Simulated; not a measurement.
A plane-wave DFT run (scalar-relativistic PAW potentials unless the input names others): input and command.

```yaml
crystal:
  lattice:
    - [0.0, 2.1891178612, 2.1891178612]
    - [2.1891178612, 0.0, 2.1891178612]
    - [2.1891178612, 2.1891178612, 0.0]
  atoms:
    - { symbol: Ta, position: [0.5, 0.5, 0.5] }
    - { symbol: "N", position: [0.0, 0.0, 0.0] }
basis:
  ecutwfc: 420
kpoints:
  mp_grid: { grid: [16, 16, 16] }
hamiltonian:
  xc: lda
scf:
  occupations: { method: fermi_dirac, width: 2.0 }
  max_iter: 100
output:
  forces: true
  eigenvalues: true
  stress: true
```

```bash
dft run input.yaml --threads 1 --pin off --max-ram 3072MiB --backend cpu --events-out ev --progress --plain --runs-dir out
```

Abridged log:
```
Basis set: ecut = 420 eV, 411 PW (Γ)
Bands: 22, of which v1, the nominal top of the filled ones, is band 9 counted from 1 (8 counted from 0)
Symmetry: 48 space group operations
k-points: 145 of 4096
SCF iter   1: F=—  HF=-10064.316348 eV  |F-HF|=—  |Δ(HF+E_count)|=         —  Δρ=3.99e-2  dr2=4.56e-1  ethr=1.77e-3  ⟨swp⟩=5.0  Hψ=13525  notcnv=0
SCF iter   2: F=—  HF=-10064.255059 eV  |F-HF|=—  |Δ(HF+E_count)|=   6.13e-2  Δρ=3.02e-2  dr2=2.60e-1  ethr=1.77e-3  ⟨swp⟩=1.0  Hψ=4350  notcnv=0
SCF iter   3: F=—  HF=-10064.185636 eV  |F-HF|=—  |Δ(HF+E_count)|=   6.94e-2  Δρ=4.48e-3  dr2=5.66e-3  ethr=1.44e-3  ⟨swp⟩=1.0  Hψ=3190  notcnv=0
SCF iter   4: F=—  HF=-10064.183429 eV  |F-HF|=—  |Δ(HF+E_count)|=   2.21e-3  Δρ=4.67e-4  dr2=3.05e-5  ethr=3.14e-5  ⟨swp⟩=1.0  Hψ=3558  notcnv=0
SCF iter   5: F=—  HF=-10064.183418 eV  |F-HF|=—  |Δ(HF+E_count)|=   1.10e-5  Δρ=1.01e-4  dr2=2.57e-6  ethr=1.69e-7  ⟨swp⟩=2.4  Hψ=5171  notcnv=0
SCF iter   6: F=-10064.183417 eV  HF=-10064.183417 eV  |F-HF|=5.28e-8  |Δ(HF+E_count)|=   7.96e-7  Δρ=1.54e-5  dr2=5.75e-8  ethr=5.56e-10  ⟨swp⟩=4.5  Hψ=13880  notcnv=0
SCF 1 converged in 6 iterations: F = -10064.183417 eV  dr2 = 5.75e-8
SCF converged after 6 iterations
Free energy (F): -10064.183417 eV
Harris-Foulkes:  -10064.183417 eV  (|F-HF|=5.28e-8)
Internal energy: -10053.207879 eV  (E = F + TS)
E sigma→0 (E₀):  -10058.695648 eV
Entropy (-TS):   -10.975538 eV (-5487.769 meV/atom)
Fermi energy:    20.775224 eV
--- Forces (eV/Å), atoms counted from 1 ---
  atom   1  Ta     0.00000000     0.00000000     0.00000000
  atom   2  N      0.00000000     0.00000000     0.00000000
--- Stress (GPa, compression-positive) ---
       43.308856       0.000000       0.000000
        0.000000      43.308856       0.000000
        0.000000       0.000000      43.308856
  P = ⅓ Tr σ = 43.3089 GPa (433.089 kbar)
```

Question: What should be changed?

Answer: The fault is a smearing of electronvolts (scf.occupations: {"method": "fermi_dirac", "width": 0.15} → {"method": "fermi_dirac", "width": 2.0}, the first being the value of the sound run). Setting it back cures it. The run converged all the same, with an energy at zero smearing 0.60 meV/atom below the reference's, pressure 43.31 GPa, largest force 0.000 eV/Å, no gap on the mesh, so convergence alone doesn't show that an input is right. A reference run from the same start on usual settings converged with pressure -7.09 GPa, largest force 0.000 eV/Å, no gap on the mesh.

Time: 3.8 s on 1 thread of Intel(R) Xeon(R) Platinum 8259CL CPU @ 2.50GHz (Skylake/Cascade Lake), with other jobs on the host, peak memory 0.36 GiB.